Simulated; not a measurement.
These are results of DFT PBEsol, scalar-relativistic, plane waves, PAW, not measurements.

Structure of HfRu:

```
CELL_PARAMETERS angstrom
3.20877 0.00000 0.00000
0.00000 3.20877 0.00000
0.00000 0.00000 3.20877
ATOMIC_POSITIONS crystal
Hf 0.00000 0.00000 0.00000
Ru 0.50000 0.50000 0.50000
```

Plane waves to 420 eV, a k mesh through Γ of 14×14×14 on the computed 2-atom cell and Gaussian smearing (0.10 eV); no spin polarisation.

Levels along Γ–X–M–Γ–R–X | R–M, in eV from the Fermi level, sorted by energy at each point. Points in fractions of the primitive reciprocal vectors: Γ (0.000 0.000 0.000), X (0.000 0.500 0.000), M (0.500 0.500 0.000), R (0.500 0.500 0.500).
```tsv
point	k (1/Å, with 2π)	band 18	band 19	band 20	band 21	band 22	band 23	band 24
Γ	0.000	-5.14	-1.72	-1.72	-1.72	2.09	2.09	5.78
-	0.140	-5.05	-1.73	-1.73	-1.68	1.95	2.13	5.26
-	0.280	-4.81	-1.76	-1.76	-1.59	1.58	2.24	4.32
-	0.420	-4.46	-1.80	-1.80	-1.45	1.03	2.33	3.38
-	0.559	-4.09	-1.83	-1.83	-1.28	0.38	2.21	2.58
-	0.699	-3.82	-1.84	-1.84	-1.11	-0.27	1.81	1.96
-	0.839	-3.54	-1.83	-1.83	-0.99	-0.81	1.37	1.57
X	0.979	-3.37	-1.83	-1.83	-1.03	-0.94	1.18	1.44
-	1.119	-3.35	-1.95	-1.92	-1.19	-0.69	0.94	1.75
-	1.259	-3.15	-2.16	-1.89	-1.70	-0.01	0.71	2.14
-	1.399	-2.69	-2.48	-2.23	-1.45	0.58	0.77	2.42
-	1.538	-2.79	-2.67	-2.02	-0.71	0.52	1.55	2.48
-	1.678	-3.06	-3.01	-1.23	0.16	0.51	2.23	2.26
-	1.818	-3.23	-3.22	-0.43	0.56	0.93	1.71	2.72
M	1.958	-3.29	-3.29	-0.02	0.71	1.26	1.26	2.86
-	2.156	-3.22	-3.10	-0.67	0.05	1.28	1.67	2.62
-	2.354	-3.02	-2.58	-1.76	-1.09	1.09	2.06	2.06
-	2.551	-2.84	-2.72	-1.90	-1.86	1.02	1.62	2.17
-	2.749	-3.79	-2.37	-2.02	-1.33	1.45	1.70	2.14
-	2.947	-4.52	-2.04	-1.85	-1.34	1.61	2.11	3.10
-	3.145	-4.98	-1.80	-1.75	-1.60	1.93	2.09	4.79
Γ	3.343	-5.14	-1.72	-1.72	-1.72	2.09	2.09	5.78
-	3.585	-4.93	-1.82	-1.82	-1.52	1.98	1.98	4.10
-	3.827	-4.35	-2.14	-2.14	-1.35	1.88	1.88	2.31
-	4.069	-3.58	-2.59	-2.59	-2.28	2.01	2.01	2.72
-	4.312	-2.97	-2.97	-2.82	-2.82	1.77	1.77	3.43
-	4.554	-3.14	-2.63	-2.29	-2.29	1.01	1.01	4.49
-	4.796	-3.11	-2.01	-2.01	-1.97	0.34	0.34	5.74
R	5.038	-3.05	-1.92	-1.92	-1.92	0.06	0.06	6.39
-	5.236	-3.06	-2.14	-2.02	-1.67	0.14	0.32	5.76
-	5.434	-3.07	-2.54	-2.21	-1.33	0.32	0.84	4.51
-	5.632	-3.03	-2.91	-2.37	-1.23	0.51	1.30	3.15
-	5.830	-3.17	-2.90	-2.34	-1.38	0.68	1.54	1.82
-	6.027	-3.31	-2.63	-2.01	-1.61	0.59	0.83	1.56
-	6.225	-3.36	-2.21	-1.78	-1.38	-0.45	0.96	1.48
X	6.423	-3.37	-1.83	-1.83	-1.03	-0.94	1.18	1.44
R	6.423	-3.05	-1.92	-1.92	-1.92	0.06	0.06	6.39
-	6.563	-3.11	-2.23	-1.76	-1.76	0.06	0.22	5.96
-	6.703	-3.21	-2.90	-1.35	-1.35	0.04	0.48	5.10
-	6.843	-3.28	-3.28	-0.80	-0.80	0.03	0.65	4.28
-	6.983	-3.31	-3.31	-0.15	-0.15	0.01	0.72	3.65
-	7.122	-3.31	-3.31	0.00	0.50	0.50	0.73	3.20
-	7.262	-3.29	-3.29	-0.01	0.72	1.04	1.04	2.95
M	7.402	-3.29	-3.29	-0.02	0.71	1.26	1.26	2.86
```

Spin-orbit coupling is left out, which matters for the bands of heavy elements.

Timing: a run of the PBEsol single point behind this (2 atoms in its input) took 21 s (wall time) on one thread of Arm Neoverse V2, with a peak memory of 0.41 GiB. Command: `dft run input.yaml --threads 1 --pin off --max-ram 2560MiB --backend cpu --events-out ev --progress --plain --runs-dir out`. The host was shared with other jobs. The program was a development build.
